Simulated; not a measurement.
A plane-wave DFT run (scalar-relativistic PAW potentials unless the input names others): input and command.

```yaml
crystal:
  lattice:
    - [-2.5539396017, 0.0, 0.0]
    - [1.2769698009, -2.2117765748, 0.0]
    - [0.0, 0.0, 12.530565]
  atoms:
    - { symbol: B, position: [0.3333333333, 0.6666666667, 0.2317831251] }
    - { symbol: B, position: [0.3333333333, 0.6666666667, 0.5691067015] }
    - { symbol: B, position: [0.3333333333, 0.6666666667, 0.9064302779] }
    - { symbol: B, position: [0.6666666667, 0.3333333333, 0.0631213369] }
    - { symbol: B, position: [0.6666666667, 0.3333333333, 0.4004449133] }
    - { symbol: B, position: [0.6666666667, 0.3333333333, 0.7377684897] }
    - { symbol: "N", position: [0.3333333333, 0.6666666667, 0.1054729866] }
    - { symbol: "N", position: [0.3333333333, 0.6666666667, 0.442796563] }
    - { symbol: "N", position: [0.3333333333, 0.6666666667, 0.7801201394] }
    - { symbol: "N", position: [0.6666666667, 0.3333333333, 0.9487819275] }
    - { symbol: "N", position: [0.6666666667, 0.3333333333, 0.2741347748] }
    - { symbol: "N", position: [0.6666666667, 0.3333333333, 0.6114583512] }
basis:
  ecutwfc: 420
kpoints:
  mp_grid: { grid: [10, 10, 2] }
hamiltonian:
  xc: lda
scf:
  occupations: { method: gaussian, width: 0.05 }
  convergence: { dr2_threshold: 1.0e-20 }
  max_iter: 50
output:
  forces: true
  eigenvalues: true
  stress: true
```

```bash
dft run input.yaml --threads 2 --pin off --max-ram 5120MiB --backend cpu --events-out ev --progress --plain --runs-dir out
```

Abridged log:
```
Pseudopotentials: kind: paw
Pseudopotential: B, paw, valence charge 3, recommended cutoff 420 eV (normal)
Pseudopotential: N, paw, valence charge 5, recommended cutoff 420 eV (normal)
Functional definition: SPW92
Crystal: 12 atoms, lattice volume = 70.782 Å³
Basis set: ecut = 420 eV, 1415 PW (Γ)
Bands: 36, of which v1, the nominal top of the filled ones, is band 24 counted from 1 (23 counted from 0)
Symmetry: 6 space group operations
Space group: P3m1 (ITA 156), of the structure as read, at distance tolerance 4.1e-5 Å
k-points: 28 of 200 (time reversal used)
Initial density: superposition of atomic densities (neutral atoms: chi_scale 0, normalization atom), corrected by the library's trained network
Initial wavefunctions: pseudopotential atomic-orbital guess
Functional: x = slater, c = lda
SCF iter   1: F=—  HF=-3158.286334 eV  |F-HF|=—  |Δ(HF+E_count)|=         —  Δρ=9.87e-3  dr2=6.93e-2  ethr=1.77e-3  ⟨swp⟩=6.1  Hψ=4638  notcnv=0  defer=26
SCF iter   2: F=—  HF=-3158.267884 eV  |F-HF|=—  |Δ(HF+E_count)|=   1.84e-2  Δρ=2.83e-3  dr2=5.31e-3  ethr=1.44e-4  ⟨swp⟩=2.7  Hψ=1924  notcnv=0  defer=172
SCF iter   3: F=—  HF=-3158.266599 eV  |F-HF|=—  |Δ(HF+E_count)|=   1.29e-3  Δρ=9.95e-4  dr2=7.30e-4  ethr=1.11e-5  ⟨swp⟩=2.2  Hψ=1129  notcnv=0  defer=88
automatic band count: iteration 3 solves 33 bands in place of 36: the levels show a gap, and the empty bands left out lie too high to hold charge; the band table lists the bands solved (type scf.n_extra_bands for more)
SCF iter   4: F=—  HF=-3158.266395 eV  |F-HF|=—  |Δ(HF+E_count)|=   2.03e-4  Δρ=1.45e-4  dr2=1.76e-5  ethr=1.52e-6  ⟨swp⟩=2.2  Hψ=1160  notcnv=0  defer=88
SCF iter   5: F=—  HF=-3158.266389 eV  |F-HF|=—  |Δ(HF+E_count)|=   6.23e-6  Δρ=5.42e-5  dr2=2.21e-6  ethr=3.66e-8  ⟨swp⟩=2.1  Hψ=1289  notcnv=0  defer=88
SCF iter   6: F=—  HF=-3158.266389 eV  |F-HF|=—  |Δ(HF+E_count)|=   5.66e-7  Δρ=6.92e-6  dr2=3.77e-8  ethr=4.60e-9  ⟨swp⟩=2.0  Hψ=1302  notcnv=0  defer=88
SCF iter   7: F=—  HF=-3158.266389 eV  |F-HF|=—  |Δ(HF+E_count)|=   9.61e-9  Δρ=1.77e-6  dr2=3.18e-9  ethr=7.86e-11  ⟨swp⟩=2.0  Hψ=1393  notcnv=0  defer=88
SCF iter   8: F=—  HF=-3158.266389 eV  |F-HF|=—  |Δ(HF+E_count)|=  8.33e-10  Δρ=4.71e-7  dr2=2.28e-10  ethr=6.63e-12  ⟨swp⟩=2.0  Hψ=1305  notcnv=0  defer=88
   ...
SCF iter  10: F=—  HF=-3158.266389 eV  |F-HF|=—  |Δ(HF+E_count)|=  2.27e-12  Δρ=3.84e-8  dr2=9.95e-13  ethr=2.85e-14 (applied; sched 1.00e-12)  ⟨swp⟩=2.0  Hψ=1272  notcnv=0  defer=88
SCF iter  11: F=—  HF=-3158.266389 eV  |F-HF|=—  |Δ(HF+E_count)|=    0.00e0  Δρ=7.97e-9  dr2=3.39e-14  ethr=2.07e-15 (applied; sched 1.00e-12)  ⟨swp⟩=2.0  Hψ=1490  notcnv=0  defer=88
SCF iter  12: F=—  HF=-3158.266389 eV  |F-HF|=—  |Δ(HF+E_count)|=  1.36e-12  Δρ=1.77e-9  dr2=7.84e-16  ethr=7.06e-17 (applied; sched 1.00e-12)  ⟨swp⟩=2.0  Hψ=1388  notcnv=0  defer=88
SCF iter  13: F=—  HF=-3158.266389 eV  |F-HF|=—  |Δ(HF+E_count)|=  1.36e-12  Δρ=3.54e-10  dr2=5.95e-17  ethr=1.63e-18 (applied; sched 1.00e-12)  ⟨swp⟩=2.0  Hψ=1523  notcnv=0  defer=88
SCF iter  14: F=—  HF=-3158.266389 eV  |F-HF|=—  |Δ(HF+E_count)|=  1.36e-12  Δρ=6.15e-11  dr2=2.05e-18  ethr=9.19e-19 (applied; sched 1.00e-12)  ⟨swp⟩=1.0  Hψ=836  notcnv=0  defer=88
SCF iter  15: F=—  HF=-3158.266389 eV  |F-HF|=—  |Δ(HF+E_count)|=  4.55e-13  Δρ=1.47e-11  dr2=1.16e-19  ethr=9.19e-19 (applied; sched 1.00e-12)  ⟨swp⟩=1.0  Hψ=836  notcnv=0  defer=88
SCF iter  16: F=—  HF=-3158.266389 eV  |F-HF|=—  |Δ(HF+E_count)|=  9.09e-13  Δρ=3.81e-12  dr2=1.32e-20  ethr=1.00e-12  ⟨swp⟩=7.9  Hψ=1916  notcnv=0
SCF iter  17: F=-3158.266389 eV  HF=-3158.266389 eV  |F-HF|=0.00e0  |Δ(HF+E_count)|=  9.09e-13  Δρ=9.14e-13  dr2=1.29e-21  ethr=1.00e-12  ⟨swp⟩=1.0  Hψ=1036  notcnv=0
SCF 1 converged in 17 iterations: F = -3158.266389 eV  dr2 = 1.29e-21
SCF converged after 17 iterations
Free energy (F): -3158.266389 eV
Harris-Foulkes:  -3158.266389 eV  (|F-HF|=0.00e0)
Internal energy: -3158.266389 eV  (E = F + TS)
E sigma→0 (E₀):  -3158.266389 eV
Fermi energy:    13.710352 eV
--- Forces (eV/Å), atoms counted from 1 ---
  atom   1  B      0.00000000     0.00000000    -0.11511711
  atom   2  B      0.00000000     0.00000000    -0.10762012
  atom   3  B      0.00000000     0.00000000    -0.80048092
  atom   4  B      0.00000000     0.00000000     3.43699549
  atom   5  B      0.00000000     0.00000000    -0.10707655
  atom   6  B      0.00000000     0.00000000    -0.12168705
  atom   7  N      0.00000000     0.00000000     1.03509265
  atom   8  N      0.00000000     0.00000000     0.10702846
  atom   9  N      0.00000000     0.00000000     0.12893659
  atom  10  N      0.00000000     0.00000000    -3.67543585
  atom  11  N      0.00000000     0.00000000     0.11148451
  atom  12  N      0.00000000     0.00000000     0.10788192
--- Stress (GPa, compression-positive) ---
      -13.056291       0.000000       0.000000
        0.000000     -13.056291       0.000000
        0.000000       0.000000       1.708997
  P = ⅓ Tr σ = -8.1345 GPa (-81.345 kbar)
```

One setting here is needlessly strict: a threshold far tighter than needed (scf.convergence.dr2_threshold: not typed → 1e-20). It leaves the result as it was and can only cost iterations: the run converged in 17 SCF iterations (reference: 6) with an energy at zero smearing within 0.01 meV/atom of the reference's, pressure -8.13 GPa, largest force 3.675 eV/Å, gap on the mesh 5.00 eV. A reference run from the same start on usual settings converged with pressure -8.13 GPa, largest force 3.675 eV/Å, gap on the mesh 5.00 eV.

Time: 6.5 s on 2 threads of Arm Neoverse V1, with other jobs on the host, peak memory 0.3 GiB.